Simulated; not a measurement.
Input and command of a calculation (plane waves; scalar-relativistic PAW potentials unless the input names others):

```yaml
crystal:
  lattice:
    - [3.0775699987, 0.0, 0.0]
    - [-1.5387849994, 2.7196467355, 0.0]
    - [0.0, 0.0, 31.867021387]
  atoms:
    - { symbol: S, position: [0.6678239814, 0.3356479628, 0.4532728323] }
    - { symbol: V, position: [0.0, 0.0, 0.5] }
    - { symbol: S, position: [0.3321760186, 0.6643520372, 0.5467271677] }
  periodic: [true, true, false]
basis:
  ecutwfc: 420
kpoints:
  mp_grid: { grid: [15, 15, 1] }
hamiltonian:
  xc: pbe
  dispersion: d3bj
  hubbard: { sites: [{ species: S, l: f, u_eff: 4.0 }] }
scf:
  occupations: { method: gaussian, width: 0.1 }
  max_iter: 60
output:
  forces: true
  eigenvalues: true
  stress: true
```

```bash
dft run input.yaml --threads 2 --pin off --max-ram 6144MiB --backend cpu --events-out ev --progress --plain --runs-dir out
```

Question: What will the program do with this input?

Answer: The program refuses it, because of a U on a shell that isn't there (hamiltonian.hubbard: not typed → {"sites": [{"species": "S", "l": "f", "u_eff": 4.0}]}). Without that key it is accepted.

Abridged log:
```
Error: inconsistent input (hamiltonian.hubbard.sites[].l, hamiltonian.hubbard.sites[].shell): the file of S doesn't list 4f, and it can't be added: PBE doesn't bind the shell 4f of the free atom, whose level lies at +1.13 eV. Type an atom or ion with it (hamiltonian.pseudopotentials.projection_atoms), take another file or name another shell
```